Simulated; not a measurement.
# Structure relaxation of AlGa3N4

All numbers below come from DFT PBE, scalar-relativistic, plane waves, PAW. Cutoff 420 eV, Γ-centred k mesh, Gaussian smearing, no spin polarisation in the final step.

The start is a database structure of AlGa3N4, space group P-43m (No. 215).

```
CELL_PARAMETERS angstrom
4.47169 0.00000 0.00000
0.00000 4.47169 0.00000
0.00000 0.00000 4.47169
ATOMIC_POSITIONS crystal
Al 0.00000 0.00000 0.00000
Ga 0.50000 0.50000 0.00000
Ga 0.50000 0.00000 0.50000
Ga 0.00000 0.50000 0.50000
N 0.75571 0.75571 0.24429
N 0.75571 0.24429 0.75571
N 0.24429 0.75571 0.75571
N 0.24429 0.24429 0.24429
```

Steps on the 4×4×4 mesh (8 atoms). 4 of 4 steps are shown, and the free energy counts from the last. Trial steps that were taken back and renewals of the plane-wave basis can be among the rows.

```json
{"step": "1", "ΔF (meV/atom)": "4.5", "V (Å³/atom)": "11.18", "P (GPa)": "4.97", "largest force component (eV/Å)": "0.004"}
{"step": "2", "ΔF (meV/atom)": "1.4", "V (Å³/atom)": "11.35", "P (GPa)": "2.01", "largest force component (eV/Å)": "0.010"}
{"step": "3", "ΔF (meV/atom)": "1.0", "V (Å³/atom)": "11.46", "P (GPa)": "0.08", "largest force component (eV/Å)": "0.003"}
{"step": "4", "ΔF (meV/atom)": "0.0", "V (Å³/atom)": "11.46", "P (GPa)": "0.21", "largest force component (eV/Å)": "0.004"}
```

A final relaxation ran on a 6×6×6 mesh. The relaxed crystal, P-43m (No. 215):

```
Al Ga N
1.0
     4.51141    0.00000    0.00000
     0.00000    4.51141    0.00000
     0.00000    0.00000    4.51141
Al Ga N
1 3 4
Direct
  0.00000 0.00000 0.00000
  0.50000 0.50000 0.00000
  0.50000 0.00000 0.50000
  0.00000 0.50000 0.50000
  0.75575 0.75575 0.24425
  0.75575 0.24425 0.75575
  0.24425 0.75575 0.75575
  0.24425 0.24425 0.24425
```

For AlGa3N4, the volume per atom is 11.48 Å³, the density is 5.28 g/cm³ and the energy over the elements is -0.663 eV/atom. The gap on the 6×6×6 mesh is 2.15 eV.

The zero of energy is the elements' standard structures at the same level (N₂ as a molecule); no fitted shifts are applied.

The final run used a 6×6×6 mesh on its 8-atom cell and 0.02 eV smearing.

A structure relaxed within its symmetry needn't be a true minimum.

Cost: 3 runs of about 1.3 core-minutes in all, on Arm Neoverse N1 (shared hosts).